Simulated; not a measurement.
HgS:

```
Hg S
1.0
     0.00000    2.79076    2.79076
     2.79076    0.00000    2.79076
     2.79076    2.79076    0.00000
Hg S
1 1
Direct
  0.00000 0.00000 0.00000
  0.50000 0.50000 0.50000
```

Measurements of this composition are mostly on another form, of space group No. 152.

| Quantity | Value |
| --- | --- |
| Program | unnamed code |
| Task | relaxation of cell and atoms |
| Functional | revPBE |
| Dispersion | D3(BJ) |
| Potentials or basis | built-in PAW |
| Cutoff | 420 eV (not typed: the program's choice for these potentials) |
| k mesh | 8 × 8 × 8 |
| Occupations | fermi-dirac, width 0.05 eV |
| Spin | no spin polarisation |

At the start: volume 21.74 Å³/atom.

Task: How do energy, volume and symmetry change on relaxing?

Result: It ends after 5 steps and the volume is 20.36 Å³/atom (-6.3 %); space group Fm-3m (No. 225, to 0.05 Å).

Step by step:
```
step  energy change (eV)  largest force (eV/Å)  volume (Å³)
   1              0.0000                0.0000        43.47
   2             -0.0225                0.0000        39.03
   3             -0.0401                0.0000        40.95
   4             -0.0404                0.0000        40.73
   5             -0.0398                0.0000        40.73
```

Final structure:
```
CELL_PARAMETERS angstrom
0.00000 2.73078 2.73078
2.73078 0.00000 2.73078
2.73078 2.73078 0.00000
ATOMIC_POSITIONS crystal
Hg 0.00000 0.00000 0.00000
S 0.50000 0.50000 0.50000
```

Caveat: the plane-wave basis is chosen anew once the cell has moved, so the energies of steps on either side of that aren't comparable; the PAW data sets come from PBE, with cores solved anew for the run's functional, which leaves a small shift of forces and pressure.

The revPBE+D3(BJ) cell relaxation behind this (2 atoms in its input) took 5.2 s on 2 threads of Arm Neoverse N1, with a peak memory of 0.31 GiB. The command was `dft run input.yaml --threads 2 --pin off --max-ram 5632MiB --backend cpu --events-out ev --progress --plain --runs-dir out`. The host was shared with other jobs. The program was a development build.
